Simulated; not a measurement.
Input deck for the program, then the block of the output on the nuclei.

The cell is a computed structure from the Materials Project (it need not be an observed phase), atoms as given.

```yaml
crystal:
  lattice:
    - [4.772897, -4.733232, 0.0]
    - [4.772897, 4.733232, 0.0]
    - [-0.154496, 0.0, 6.751856]
  atoms:
    - { symbol: Na, position: [0.253025, 0.746975, 0.0] }
    - { symbol: Na, position: [0.74261, 0.25739, 0.5] }
    - { symbol: Na, position: [0.393076, 0.252489, 0.861411] }
    - { symbol: Na, position: [0.747511, 0.606924, 0.138589] }
    - { symbol: La, position: [0.610957, 0.740995, 0.651199] }
    - { symbol: La, position: [0.259005, 0.389043, 0.348801] }
    - { symbol: La, position: [0.877064, 0.122936, 0.0] }
    - { symbol: La, position: [0.107804, 0.892196, 0.5] }
    - { symbol: Pt, position: [0.005803, 0.500287, 0.753836] }
    - { symbol: Pt, position: [0.499713, 0.994197, 0.246164] }
    - { symbol: O, position: [0.949101, 0.800405, 0.816936] }
    - { symbol: O, position: [0.293305, 0.585605, 0.687062] }
    - { symbol: O, position: [0.076042, 0.439739, 0.048138] }
    - { symbol: O, position: [0.43839, 0.067825, 0.53383] }
    - { symbol: O, position: [0.575439, 0.282224, 0.193632] }
    - { symbol: O, position: [0.792183, 0.948031, 0.328267] }
    - { symbol: O, position: [0.051969, 0.207817, 0.671733] }
    - { symbol: O, position: [0.717776, 0.424561, 0.806368] }
    - { symbol: O, position: [0.932175, 0.56161, 0.46617] }
    - { symbol: O, position: [0.560261, 0.923958, 0.951862] }
    - { symbol: O, position: [0.414395, 0.706695, 0.312938] }
    - { symbol: O, position: [0.199595, 0.050899, 0.183064] }
kpoints:
  mp_grid: { grid: [3, 3, 3] }
scf:
  occupations: { method: fermi_dirac, width: 0.02 }
hamiltonian:
  xc: pbe
  pseudopotentials: { kind: paw }
output:
  forces: true
  stress: true
  populations: true
  efg:
    quadrupole_moments_barn: { Na: 0.104, La: 0.206, O: -0.02558 }
    contact_densities: true
  write_density: true
  write_potential: true
  elf: true
  volumetric_format: npy
```

```sh
dft run input.yaml --threads 1 --pin off --max-ram 2560MiB --backend cpu --events-out ev --progress --plain --runs-dir out
```

Of the output, the block on the nuclei alone is shown; the set-up, the SCF iterations, energies, forces and stress are cut. One atom of each set with nearly equal values is shown.

```
--- PAW observables at the nuclei: V_zz in 10²¹ V/m², potentials from the cell's mean, atoms counted from 1 ---
  atom   1  Na V_zz =    -1.170470   η = 0.1748   by run symmetry: allowed   C_q = -2.9434 MHz
            electrostatic potential = -984.716792 V   contact ρ = 5904.803318 e/Å³
  atom   2  Na V_zz =    -1.489058   η = 0.1790   by run symmetry: allowed   C_q = -3.7445 MHz
            electrostatic potential = -984.819758 V   contact ρ = 5904.984652 e/Å³
  atom   3  Na V_zz =    -0.551930   η = 0.6869   by run symmetry: allowed   C_q = -1.3879 MHz
            electrostatic potential = -984.290667 V   contact ρ = 5904.224572 e/Å³
  atom   5  La V_zz =   -11.825099   η = 0.1696   by run symmetry: allowed   C_q = -58.9015 MHz
            electrostatic potential = -9875.961816 V   contact ρ = 2247069.537762 e/Å³
  atom   7  La V_zz =   -11.919681   η = 0.7979   by run symmetry: allowed   C_q = -59.3726 MHz
            electrostatic potential = -9875.807930 V   contact ρ = 2247068.504741 e/Å³
  atom   8  La V_zz =   -14.511544   η = 0.0650   by run symmetry: allowed   C_q = -72.2828 MHz
            electrostatic potential = -9876.182194 V   contact ρ = 2247070.155077 e/Å³
  atom   9  Pt V_zz =    +6.892401   η = 0.2850   by run symmetry: allowed
            electrostatic potential = -16111.444820 V   contact ρ = 12084463.432402 e/Å³
  atom  11  O  V_zz =   +11.530358   η = 0.1929   by run symmetry: allowed   C_q = -7.1318 MHz
            electrostatic potential = -626.482318 V   contact ρ = 2157.975995 e/Å³
  atom  12  O  V_zz =    +9.960511   η = 0.1951   by run symmetry: allowed   C_q = -6.1608 MHz
            electrostatic potential = -626.563940 V   contact ρ = 2157.921250 e/Å³
  atom  13  O  V_zz =   +11.082030   η = 0.1600   by run symmetry: allowed   C_q = -6.8545 MHz
            electrostatic potential = -626.773967 V   contact ρ = 2157.934988 e/Å³
  atom  14  O  V_zz =   +12.230667   η = 0.1292   by run symmetry: allowed   C_q = -7.5649 MHz
            electrostatic potential = -626.626480 V   contact ρ = 2158.436628 e/Å³
  atom  15  O  V_zz =   +13.155223   η = 0.1142   by run symmetry: allowed   C_q = -8.1368 MHz
            electrostatic potential = -626.781229 V   contact ρ = 2158.338916 e/Å³
  atom  16  O  V_zz =   +11.758843   η = 0.2058   by run symmetry: allowed   C_q = -7.2731 MHz
            electrostatic potential = -626.470893 V   contact ρ = 2158.119495 e/Å³
```

Hardware: 1 thread of Arm Neoverse V1 (aarch64; 8 cores open to the job, memory cap 2.5 GiB, no GPU), a shared host with a load of 0.4 a core. Wall time 91 s, CPU time 91 s, peak memory 0.7 GiB.

Spin–orbit coupling is left out, which by the program's warning shifts gradients at and beside heavy atoms such as Pt by some per cent, and by up to a factor of two.
